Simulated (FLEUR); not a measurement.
The system is SiC (Moissanite 3C).

```
Si C
1.0
     0.00000    2.17900    2.17900
     2.17900    0.00000    2.17900
     2.17900    2.17900    0.00000
Si C
1 1
Cartesian
  0.0000 0.0000 0.0000
  3.2685 3.2685 3.2685
```

Base run:

- Program: FLEUR MaX-R8.1 (later development tree)
- Functional: WC
- Potentials or basis: all-electron
- Basis: FLAPW
- Kmax: 5.54 1/bohr
- k mesh: 10 × 10 × 10
- Occupations: fermi-dirac, width 0.05 eV
- Spin: no spin polarisation

Its results: band gap on the k mesh 1.28 eV, indirect (least direct gap 4.48 eV).

Question: After a change of settings the same cell gave: band gap on the k mesh 1.73 eV, indirect (least direct gap 5.06 eV). Which change was it?
A. functional from WC to PBEsol
B. functional from WC to PBE
C. functional from WC to r2SCAN
D. functional from WC to LDA

Answer: C.

r2SCAN gives the wider gap, since meta-GGAs in the generalised Kohn-Sham scheme recover part of the derivative discontinuity.

Caveats: the meta-GGA is that of a development version, with a GGA for the radial functions and cores and without core tails (some runs).

Not every run made on this cell is shown here.

Time and hardware: 6 timed runs behind this (inputs of 2 atoms) took 55 s to 2.9 min of wall time each (median 85 s), on one thread of various Arm Neoverse and Intel Xeon processors. Of these: WC band structure, 55 s; r2SCAN band structure, 2.9 min. The times give a sense of scale, and aren't a controlled comparison. The hosts were shared with other jobs.
